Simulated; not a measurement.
Runs of the program on AlGaP2. Symmetry: P-4m2, No. 115, tetragonal system. Conventional cell: a = 3.865 Å, b = 3.865 Å, c = 5.456 Å, α = 90.00°, β = 90.00°, γ = 90.00°. Ga (site symmetry -4m2) is surrounded by 4 P at 2.37 Å. Around P (site symmetry 2mm) lie 2 Al at 2.36 Å and 2 Ga at 2.37 Å. Around Al (site symmetry -4m2) lie 4 P at 2.36 Å. The cell comes from a database or a generator and needn't be the stable form of this composition.

```tsv
task	cell	k mesh	cutoff (eV)	smearing	basis error allowed	gap on the mesh (eV)	pressure (GPa)	largest force (eV/Å)
phonons	as given	7 × 7 × 5	274	fermi-dirac 0.05 eV	0.002 eV/atom	1.63	-	0.05
single point	as given	4 × 4 × 3	252	fermi-dirac 0.03 eV	0.002 eV/atom	1.62	2.2	0.07
single point	as given	7 × 7 × 5	276	fermi-dirac 0.05 eV	0.001 eV/atom	1.63	(a)	0.05
single point	atoms moved at random, drawn with an rms of 0.05 Å	7 × 7 × 5	281	fermi-dirac 0.05 eV	0.001 eV/atom	1.46	2.2	0.87
```

Alike in all rows: level PBE; potentials or basis all-electron LAPW, scalar-relativistic; no spin polarisation.

Estimate the missing entries.

(a) 2.0.

Caveats: an odd mesh through Γ misses points on the zone boundary, where band edges often lie; the program listed the state as in doubt (some runs).

A k mesh can miss the band edges, and the runs leave out spin-orbit coupling on Ga.

Wall time of the runs: PBE single point (3 runs, 4 atoms), 12 to 83 s each; PBE phonon run, 6.3 min. They ran on 2 threads of AMD EPYC 7R43 (Zen 3) or Arm Neoverse V2. The times give a sense of scale, and aren't a controlled comparison. The hosts were shared with other jobs. The program was a development build.
